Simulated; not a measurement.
## EuGe₂: relax at fixed volume, PBE, ferromagnetic start (computed with an electronic-structure code, plane waves, PAW)

```
Eu Ge
1.0
     4.35825    0.00000    0.00000
    -2.17913    3.77436    0.00000
     0.00000    0.00000    4.29063
Eu Ge
1 2
Direct
  0.00000 0.00000 0.00000
  0.66667 0.33333 0.51573
  0.33333 0.66667 0.48427
```

Run with:

```bash
dft run input.yaml --threads 4 --pin off --max-ram 6144MiB --backend cpu --events-out ev --progress --plain --runs-dir out
```

The input:

```yaml
crystal:
  lattice:
    - [4.3582520061, 0.0, 0.0]
    - [-2.179126003, 3.7743569534, 0.0]
    - [0.0, 0.0, 4.2906274501]
  atoms:
    - { symbol: Eu, position: [0.0, 0.0, 0.0], spin: 7.42 }
    - { symbol: Ge, position: [0.6666666667, 0.3333333333, 0.51573293] }
    - { symbol: Ge, position: [0.3333333333, 0.6666666667, 0.48426707] }
basis:
  ecutwfc: 420
  ecutrho_ratio: 4
kpoints:
  mp_grid: { grid: [6, 6, 6] }
hamiltonian:
  xc: pbe
scf:
  occupations: { method: gaussian, width: 0.05 }
  lower_state_search: "off"
output:
  forces: true
  stress: true
  eigenvalues: true
  populations: true
magnetization:
  spin_polarized: true
relax:
  f_tol: 0.015
  max_steps: 40
  cell: { stress_tol: 0.15, fix: [volume] }
checkpoint:
  read: start.run
  write: ck
  compress: false
  write_wavefunctions: false
  write_every: 100000
```

start.run holds the converged state of an earlier run of the same cell.

Output (shortened):

```
Eu: projections on atomic orbitals take those of the free atom [Kr 4d10] 4f7 5s2 5p6 5d0 6s2, of charge +0.00 (hamiltonian.pseudopotentials.projection_atoms); the dataset's partial waves leave at most 1.0e-3 of an orbital's norm unspanned inside its sphere
Engine: dft, x86_64-unknown-linux-gnu
Crystal: 3 atoms, lattice volume = 70.579 Å³
Basis set: ecut = 420 eV, 1377 PW (Γ), exchange–correlation on 60×60×60 points (8 copies of the dense FFT grid, shifted against one another)
Symmetry: 12 space group operations
Space group: P-3m1 (ITA 164), of the structure as read, at distance tolerance 4.1e-5 Å
Magnetic group: BNS 164.85 (UNI 1315), of the structure as read, at distance tolerance 4.1e-5 Å
k-points: 34 of 216
[…]
Free energy (F): -17358.131911 eV
Harris-Foulkes:  -17358.131911 eV  (|F-HF|=1.86e-10)
Internal energy: -17358.130463 eV  (E = F + TS)
E sigma→0 (E₀):  -17358.131187 eV
Entropy (-TS):   -0.001448 eV (-0.483 meV/atom)
Fermi energy:    11.510209 eV
--- Forces (eV/Å), atoms counted from 1 ---
  atom   1  Eu     0.00000000     0.00000000     0.00000000
  atom   2  Ge    -0.00000000     0.00000000    -0.01358832
  atom   3  Ge     0.00000000    -0.00000000     0.01358832
--- Stress (GPa, compression-positive) ---
        0.770866       0.000000       0.000000
        0.000000       0.770866      -0.000000
        0.000000       0.000000       0.835705
  P = ⅓ Tr σ = 0.7925 GPa (7.925 kbar)
--- Relaxed structure (13 steps of the walk, 11 accepted, 1 SCFs on fresh bases) ---
  F+E_penalty+E_count = -17358.13191070 eV   max|allowed force component| = 1.359e-2 eV/Å   (the final SCF, on the basis selected at the relaxed cell)
  cell:  # Å, volume = 70.5791 Å³
    - [4.186074757190927, -2.7727101393657697e-11, -9.956266776895795e-18]
    - [-2.0930373785714513, 3.6252470818819824, 9.956266776895831e-18]
    - [-9.801780960206956e-18, 5.65906087599984e-18, 4.650841344095461]
  atoms:
    - { symbol: Eu, position: [-3.1058327671190524e-33, -4.89005911800865e-34, -6.738421890316564e-20] }
    - { symbol: Ge, position: [0.6666666666666667, 0.3333333333333334, 0.597118522210238] }
    - { symbol: Ge, position: [0.33333333333333337, 0.6666666666666669, 0.40288147778976213] }
--- Löwdin populations: 3 sites ---
  site symbol       q [e]    m [muB]
     0     Eu     16.9551     6.9690
     1     Ge     14.0004    -0.0408
     2     Ge     14.0004    -0.0408
  spilling = 0.000981 (of n_electrons = 45.000000)
```

In short: gap on the mesh zero (metallic on this mesh); pressure 0.8 GPa; largest spin moment of an atom 6.72 μB, counted in the atom's sphere (Löwdin populations divide the density otherwise); final cell a = 4.186 Å, b = 4.186 Å, c = 4.651 Å, α = 90.00°, β = 90.00°, γ = 120.00°.

Time: 45 s on 4 threads of Intel(R) Xeon(R) Platinum 8259CL CPU @ 2.50GHz (Skylake/Cascade Lake) (shared host), peak memory 0.57 GiB, from a saved state.

Caveats: only parallel moments were run, and the real order may differ; spin–orbit coupling is left out; the run went on from an earlier run's state, and no lower one was sought; the structure was taken from the Materials Project database, whose cells are computed, and wasn't matched to a measured crystal.
